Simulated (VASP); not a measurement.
Write the native input for VASP 6.6.1 that does the following.

```
Task                   : single point
Functional             : r2SCAN
Potentials or basis    : VASP PAW PBE potentials, release 64 (Mn_pv, Se)
Cutoff                 : 520 eV
k mesh                 : 6 × 6 × 6
Occupations            : gaussian, width 0.05 eV
Spin                   : collinear spin, twin_end start
Starting moments       : [4.94, 0.01] μB
Fixed moment           : 5 μB
Hubbard terms          : Mn d U = 4.0 eV
Dipole correction      : no
Further INCAR settings : ALGO = Normal; EDIFF = 1e-07; NBANDS = 20
```

MnSe:

```xyz
2
Lattice="0.0000 2.9100 2.9100 2.9100 0.0000 2.9100 2.9100 2.9100 0.0000" Properties=species:S:1:pos:R:3 pbc="T T T"
Mn    0.0000    0.0000    0.0000
Se    4.3650    4.3650    4.3650
```

The input as run:

POSCAR

```
MnSe
1.0
    0.0000000000      2.9099991700      2.9099991700
    2.9099991700      0.0000000000      2.9099991700
    2.9099991700      2.9099991700      0.0000000000
Mn Se
1 1
Direct
    0.0000000000      0.0000000000      0.0000000000
    0.7500000000      0.7500000000      0.7500000000
```

INCAR.step1

```
  PREC = Accurate
  ENCUT = 520
  ISMEAR = 0
  SIGMA = 0.05
  LREAL = False
  LASPH = True
  NELM = 150
  ISPIN = 2
  MAGMOM = 4.94 0.01
  NUPDOWN = 5.0
  LMAXMIX = 4
  LDAU = True
  LDAUTYPE = 2
  LDAUL = 2 -1
  LDAUU = 4 0
  LDAUJ = 0 0
  NBANDS = 20
  GGA = PE
  ALGO = Normal
  EDIFF = 1E-4
  LWAVE = True
  LCHARG = False
```

INCAR.step2

```
  PREC = Accurate
  ENCUT = 520
  EDIFF = 1E-7
  ISMEAR = 0
  SIGMA = 0.05
  LREAL = False
  LASPH = True
  NELM = 150
  ALGO = Normal
  ISIF = 2
  LWAVE = False
  LCHARG = False
  ISPIN = 2
  MAGMOM = 4.94 0.01
  LORBIT = 11
  NUPDOWN = 5.0
  LMAXMIX = 4
  LDAU = True
  LDAUTYPE = 2
  LDAUL = 2 -1
  LDAUU = 4 0
  LDAUJ = 0 0
  LDAUPRINT = 1
  METAGGA = R2SCAN
  LMIXTAU = True
  NBANDS = 20
  ISTART = 1
```

KPOINTS

```
regular mesh
0
Gamma
  6 6 6
```

Potentials or basis: VASP PAW PBE potentials, release 64 (Mn_pv, Se).

Run with:

```bash
$ cat potpaw_PBE.64/Mn_pv/POTCAR potpaw_PBE.64/Se/POTCAR > POTCAR
$ cp INCAR.step1 INCAR
$ mpirun -np 1 vasp_std > vasp.out
$ cp INCAR.step2 INCAR
$ mpirun -np 1 vasp_std > vasp.out
```

Results of the run:

```json
{"Pressure": "6.0 GPa", "Net moment": "5.00 μB per cell", "Site moments": "Mn +4.64; Se +0.01 μB", "Valence electrons inside the program's atomic spheres": "Mn 11.35; Se 4.02"}
```

Caveat: the PAW data sets were made with another functional, which shifts forces and pressure a little; the total moment is fixed, so each spin has its own Fermi level; a cell with one magnetic atom can't hold antiferromagnetic order, which such compounds often take.

Wall time 4.4 min on 1 thread of AMD EPYC 7571, on a shared host, peak memory 0.19 GiB.
